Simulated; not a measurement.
A relaxation computed with an electronic-structure code, from input to last step.

```yaml
crystal:
  lattice:
    - [2.7352375307, 0.0, 0.0]
    - [0.0, 2.7352375307, 0.0]
    - [0.0, 0.0, 3.7346786283]
  atoms:
    - { symbol: Nb, position: [0.0, 0.0, 0.0] }
    - { symbol: Rh, position: [0.5, 0.5, 0.5] }
basis:
  ecutwfc: 420
kpoints:
  mp_grid: { grid: [14, 14, 12] }
hamiltonian:
  xc: pbe
scf:
  occupations: { method: gaussian, width: 0.1 }
output:
  forces: true
  stress: true
  eigenvalues: true
  write_density: true
  write_potential: true
  elf: true
  volumetric_format: npy
relax:
  adjacent_minimum: "off"
  f_tol: 0.01
  max_steps: 30
  cell: { stress_tol: 0.1, fix: [volume] }
```

```bash
dft run input.yaml --threads 1 --pin off --max-ram 2560MiB --backend cpu --events-out ev --progress --plain --runs-dir out
```

The calculation used DFT PBE, scalar-relativistic, plane waves, PAW.

The volume is held at 0.88 times that of the relaxed cell.

Of 4 frames 3 are shown, positions in Å and forces in eV/Å; the SCF threshold varies from step to step. Steps run on the plane waves of an earlier cell, with a Pulay correction in the pressure. The basis is chosen afresh for the last frame, the zero of the energies, and at times for earlier ones too; energy and pressure step there, also at an unchanged geometry.

```xyz
2
Lattice="2.7352 0.0000 0.0000 0.0000 2.7352 0.0000 0.0000 0.0000 3.7347" Properties=species:S:1:pos:R:3:forces:R:3 pbc="T T T" step=1 free_energy_over_end_meV_per_atom=0.05 pressure_GPa=37.18
Nb    0.0000    0.0000    0.0000    0.0000    0.0000    0.0000
Rh    1.3676    1.3676    1.8673    0.0000    0.0000    0.0000
2
Lattice="2.7315 0.0000 0.0000 0.0000 2.7315 0.0000 0.0000 0.0000 3.7449" Properties=species:S:1:pos:R:3:forces:R:3 pbc="T T T" step=2 free_energy_over_end_meV_per_atom=0.01 pressure_GPa=37.12
Nb    0.0000    0.0000    0.0000    0.0000    0.0000    0.0000
Rh    1.3657    1.3657    1.8725    0.0000    0.0000    0.0000
2
Lattice="2.7327 0.0000 0.0000 0.0000 2.7327 0.0000 0.0000 0.0000 3.7416" Properties=species:S:1:pos:R:3:forces:R:3 pbc="T T T" step=4 free_energy_over_end_meV_per_atom=0.00 pressure_GPa=37.14
Nb    0.0000    0.0000    0.0000    0.0000    0.0000    0.0000
Rh    1.3664    1.3664    1.8708    0.0000    0.0000    0.0000
```

It took 36 s on 1 thread of Arm Neoverse V1, on a shared host, peak memory 0.41 GiB.